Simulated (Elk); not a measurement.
# Compton profiles of KCl (Fm-3m)

```
CELL_PARAMETERS angstrom
0.00000 3.14647 3.14647
3.14647 0.00000 3.14647
3.14647 3.14647 0.00000
ATOMIC_POSITIONS crystal
K 0.00000 0.00000 0.00000
Cl 0.50000 0.50000 0.50000
```

Conventional cell: a = 6.293 Å, b = 6.293 Å, c = 6.293 Å, α = 90.00°, β = 90.00°, γ = 90.00°. Around K (atom 1) lie 6 Cl at 3.15 Å. Cl (atom 2) has 6 K at 3.15 Å as nearest neighbours.

Unless marked otherwise, the numbers come from LDA, all-electron APW+lo in Elk 11.2.3 with local patches, scalar-relativistic. k mesh 8×8×8, Fermi-Dirac smearing of 0.027 eV, RKmax 7.5. Cell and positions are as listed in the database, not relaxed.

The momentum density of the 16 electrons in bands (cores left out) is summed up to 8 bohr⁻¹ and integrated over planes: J(p) = ∬ ρ(p) d²p⊥, in electrons a cell per bohr⁻¹, impulse approximation, no correlation correction.

What are the directional profiles (Cartesian directions)?

```json
{"p (bohr⁻¹)": "0.00", "J[100]": "7.874", "J[110]": "7.877", "J[111]": "7.883"}
{"p (bohr⁻¹)": "0.25", "J[100]": "7.599", "J[110]": "7.592", "J[111]": "7.609"}
{"p (bohr⁻¹)": "0.50", "J[100]": "6.407", "J[110]": "6.492", "J[111]": "6.515"}
{"p (bohr⁻¹)": "0.75", "J[100]": "4.771", "J[110]": "4.789", "J[111]": "4.732"}
{"p (bohr⁻¹)": "1.00", "J[100]": "3.249", "J[110]": "3.032", "J[111]": "3.047"}
{"p (bohr⁻¹)": "1.25", "J[100]": "1.792", "J[110]": "1.858", "J[111]": "1.866"}
{"p (bohr⁻¹)": "1.50", "J[100]": "1.037", "J[110]": "1.125", "J[111]": "1.116"}
{"p (bohr⁻¹)": "1.75", "J[100]": "0.667", "J[110]": "0.667", "J[111]": "0.669"}
{"p (bohr⁻¹)": "2.00", "J[100]": "0.450", "J[110]": "0.413", "J[111]": "0.413"}
{"p (bohr⁻¹)": "2.25", "J[100]": "0.274", "J[110]": "0.271", "J[111]": "0.269"}
{"p (bohr⁻¹)": "2.50", "J[100]": "0.185", "J[110]": "0.191", "J[111]": "0.190"}
{"p (bohr⁻¹)": "2.75", "J[100]": "0.146", "J[110]": "0.146", "J[111]": "0.146"}
{"p (bohr⁻¹)": "3.00", "J[100]": "0.122", "J[110]": "0.120", "J[111]": "0.119"}
{"p (bohr⁻¹)": "3.25", "J[100]": "0.101", "J[110]": "0.102", "J[111]": "0.102"}
{"p (bohr⁻¹)": "3.50", "J[100]": "0.087", "J[110]": "0.090", "J[111]": "0.090"}
{"p (bohr⁻¹)": "3.75", "J[100]": "0.079", "J[110]": "0.080", "J[111]": "0.079"}
{"p (bohr⁻¹)": "4.00", "J[100]": "0.073", "J[110]": "0.070", "J[111]": "0.070"}
```

How many electrons have |p| along the first direction under 4 bohr⁻¹, and how large is the anisotropy?

Twice the area under J[100] is 15.47 (the cutoff trims the planes, and the coarse grid in p adds an error of a per cent or so) of 16; the rest lies at higher momentum, in the tails that orthogonality to the cores and any tightly bound shells give, or beyond the cutoff. Against J[100], the largest difference is J[110] − J[100] near p = 1.00, -0.217, or -2.8 % of J(0).

Keep in mind: this read-out of Elk was held against a second program or published values on a few crystals only.

Run time: the Elk run behind this (2 atoms in its input, one SCF iteration) took 73 s on one thread of Arm Neoverse V2. The command was `OMP_NUM_THREADS=1 elk`. The host was shared with other jobs, which can slow a run.
